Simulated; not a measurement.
The system is SiOs.

```
Os Si
1.0
     2.93779    0.00000    0.00000
     0.00000    2.93779    0.00000
     0.00000    0.00000    2.93779
Os Si
1 1
Direct
  0.00000 0.00000 0.00000
  0.50000 0.50000 0.50000
```

The cell comes from a database or a generator and needn't be the stable form of this composition.

* Program: an electronic-structure code
* Task: single point
* Functional: PBE
* Potentials or basis: all-electron LAPW, scalar-relativistic
* Cutoff: 253 eV (chosen from the basis error)
* Basis error allowed: 0.001 eV/atom
* k mesh: 9 × 9 × 9
* Occupations: fermi-dirac, width 0.05 eV
* Spin: no spin polarisation

On this cell: pressure 6.4 GPa; largest force zero by symmetry; band gap on the k mesh none (metal or under the smearing width).

The same run follows on a disturbed copy (atoms moved at random, drawn with an rms of 0.05 Å):

```
Os Si
1.0
     2.93779    0.00000    0.00000
     0.00000    2.93779    0.00000
     0.00000    0.00000    2.93779
Os Si
1 1
Direct
  0.00350 0.98813 0.02408
  0.50439 0.48734 0.49858
```

Question: What does the disturbed cell give?

Answer: The energy (extrapolated to zero smearing) moves by +7.9 meV/atom; pressure 7.0 GPa; largest force 0.428 eV/Å; band gap on the k mesh none (metal or under the smearing width).

Forces in eV/Å, atoms in the order of the input:
```
Os   0.015 -0.014 -0.428
Si  -0.015  0.014  0.428
```

Stress tensor (GPa, compression positive):
```
 7.14  0.00 -0.06
 0.00  7.14  0.05
-0.06  0.05  6.80
```

Time and hardware: of two timed runs behind this (PBE single point; inputs of 2 atoms), the shorter took 11 s of wall time and the longer 2 min, on one thread of Intel Xeon Platinum 8375C (Ice Lake). Launch command: `dft run input.yaml --threads 1 --pin off --max-ram 2560MiB --backend cpu --events-out ev --progress --plain --runs-dir out`. The hosts were shared, and the program was a development build.
